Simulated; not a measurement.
**Band structure of CaPd₅**

```
CELL_PARAMETERS angstrom
5.14700 0.00000 0.00000
-2.57350 4.45743 0.00000
0.00000 0.00000 4.22400
ATOMIC_POSITIONS crystal
Ca 0.00000 0.00000 0.00000
Pd 0.50000 0.00000 0.50000
Pd 0.50000 0.50000 0.50000
Pd 0.00000 0.50000 0.50000
Pd 0.33333 0.66667 0.00000
Pd 0.66667 0.33333 0.00000
```

Atom numbers follow the list: Ca1, Pd2, Pd3, Pd4, Pd5, Pd6.

The geometry is COD entry 1527060, unchecked; take it as a test cell.

Spin polarisation is left out, and whether a magnetic state lies lower isn't shown here.

Theory: DFT, PBE, all-electron LAPW, scalar-relativistic.

Settings: a Γ-centred 7×7×7 k mesh, Fermi–Dirac smearing of 0.05 eV, basis error target 1 meV/atom, no spin polarisation.

Points in fractions of the reciprocal vectors of this cell: Γ (0, 0, 0), M (0.5, 0, 0), K (0.333, 0.333, 0), A (0, 0, 0.5), L (0.5, 0, 0.5), H (0.333, 0.333, 0.5). The path joins them by straight lines in the order Γ–M–K–Γ–A–L–H–A–L; legs that retrace an earlier one aren't tabulated. Energies are in eV from the Fermi level.

(1) List the levels at M between -14 and 8 eV.

(2) List the levels at K between -14 and 8 eV.

(3) List the levels at H between -14 and 8 eV.

(4) What is the band gap?

Answers

(1) -6.28, -4.97, -4.94, -4.93, -4.64, -4.36, -4.29, -4.21, -4.19, -4.14, -3.70, -3.57, -3.26, -2.61, -2.54, -2.18, -1.86, -1.79, -1.72, -1.68, -1.67, -1.58, -1.47, -1.40, -1.31, -1.01, 0.31, 1.53, 2.66, 3.47, 4.15, 4.40, 4.97, 6.52, 7.76, 7.92.

(2) -5.58 (×2), -4.83 (×2), -4.59 (×2), -4.46, -4.41, -4.13, -3.94, -3.36 (×2), -3.08, -2.86 (×2), -2.03 (×2), -1.88 (×2), -1.77, -1.73, -1.45 (×2), -1.23, -0.92 (×2), -0.18, 0.30, 3.32, 4.17 (×2), 4.18 (×2).

(3) -5.28 (×2), -4.84, -4.65 (×2), -4.64, -4.43, -4.14 (×2), -3.67 (×2), -3.19 (×2), -2.63 (×2), -2.53, -2.19, -2.13, -1.71, -1.28 (×2), -1.24, -1.18 (×2), -0.94, -0.16 (×2), 1.11 (×2), 1.78, 2.40, 4.98 (×2), 5.27 (×2), 5.60.

(4) none: bands cross the Fermi level, a metal.

Timing: the run behind this (6 atoms in its input) took 93 s on 2 threads (processor not recorded). The program was a development build.
